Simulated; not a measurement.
A plane-wave DFT run (scalar-relativistic PAW potentials unless the input names others): input and command.

```yaml
crystal:
  lattice:
    - [0.0, 0.0, -4.6461785736]
    - [-4.4102902702, -2.5462822747, 0.0]
    - [0.0, 5.0925645494, 0.0]
  atoms:
    - { symbol: Ti, position: [0.75, 0.6666666667, 0.6666666667] }
    - { symbol: Ti, position: [0.75, 0.0, 0.3333333333] }
    - { symbol: Ti, position: [0.75, 0.3333333333, 1.0] }
    - { symbol: Ti, position: [0.25, 0.3333333333, 0.3333333333] }
    - { symbol: Ti, position: [0.25, 0.6666666667, 1.0] }
    - { symbol: Ti, position: [0.25, 1.0, 0.6666666667] }
basis:
  ecutwfc: 420
kpoints:
  mp_grid: { grid: [8, 12, 12] }
hamiltonian:
  xc: PBE-sol
scf:
  occupations: { method: gaussian, width: 0.1 }
  max_iter: 60
output:
  forces: true
  eigenvalues: true
  stress: true
```

```bash
dft run input.yaml --threads 1 --pin off --max-ram 2560MiB --backend cpu --events-out ev --progress --plain --runs-dir out
```

**Question.** Will this input run?

**Answer.** The program refuses it, because of an unknown functional (hamiltonian.xc: "pbe" → "PBE-sol"; the functional meant is spelt pbesol). With the sound run's settings it is accepted.

Abridged log:
```
Error: YAML parse error: error: line 18 column 7: hamiltonian.xc: unknown variant `PBE-sol`, expected one of `lda`, `lda-pw`, `pw92`, `pbe`, `pbesol`, `rpbe`, `revpbe`, `blyp`, `pbe0`, `revpbe0`, `b3lyp`, `b3lyp5`, `hse06`, `wpbeh`, `hiss`, `lc_wpbe`, `cam_b3lyp`, `hf`, `r2scan`, `r2scanh`, `r2scan0`, `r2scan50`
  --> <input>:18:7
   |
16 |   mp_grid: { grid: [8, 12, 12] }
17 | hamiltonian:
18 |   xc: PBE-sol
   |       ^ hamiltonian.xc: unknown variant `PBE-sol`, expected one of `lda`, `lda-pw`, `pw92`, `pbe`, `pbesol`, `rpbe`, `revpbe`, `blyp`, `pbe0`, `revpbe0`, `b3lyp`, `b3lyp5`, `hse06`, `wpbeh`, `hiss`, `lc_wpbe`, `cam_b3lyp`, `hf`, `r2scan`, `r2scanh`, `r2scan0`, `r2scan50`
19 | scf:
20 |   occupations: { method: gaussian, width: 0.1 }
   |
```